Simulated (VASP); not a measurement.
TlI, 2 atoms in the cell. The structure is cubic, space group Pm-3m (No. 221). The conventional cell has a = 4.198 Å, b = 4.198 Å, c = 4.198 Å, α = 90.00°, β = 90.00°, γ = 90.00°. Around Tl (site symmetry m-3m) lie 8 I at 3.64 Å. Around I (site symmetry m-3m) lie 8 Tl at 3.64 Å. 

| Quantity | Value |
| --- | --- |
| Program | VASP 6.6.1 |
| Task | relaxation of cell and atoms |
| Functional | PBE |
| Dispersion | D3(BJ) |
| Potentials or basis | VASP PAW PBE potentials, release 64 (Tl_d, I) |
| Cutoff | 600 eV |
| k mesh | 6 × 6 × 6 |
| Occupations | gaussian, width 0.02 eV |
| Spin | no spin polarisation |
| Dipole correction | no |
| Further INCAR settings | ALGO = Normal; EDIFF = 1e-07; IBRION = 2; EDIFFG = -0.005; NSW = 100; ISIF = 3 |

Potentials or basis: VASP PAW PBE potentials, release 64 (Tl_d, I).

Launch:

```bash
$ cat potpaw_PBE.64/Tl_d/POTCAR potpaw_PBE.64/I/POTCAR > POTCAR
$ mpirun -np 1 vasp_std > vasp.out
```

Hardware: 1 thread of Intel(R) Xeon(R) Platinum 8259CL CPU @ 2.50GHz (Skylake/Cascade Lake), on a shared host.

Question: How long does it take, and how much memory?

Answer: It took 27 s on 1 thread of Intel(R) Xeon(R) Platinum 8259CL CPU @ 2.50GHz (Skylake/Cascade Lake), on a shared host, peak memory 0.23 GiB. Counts: scf iterations 19, k points 20, ion steps 2.
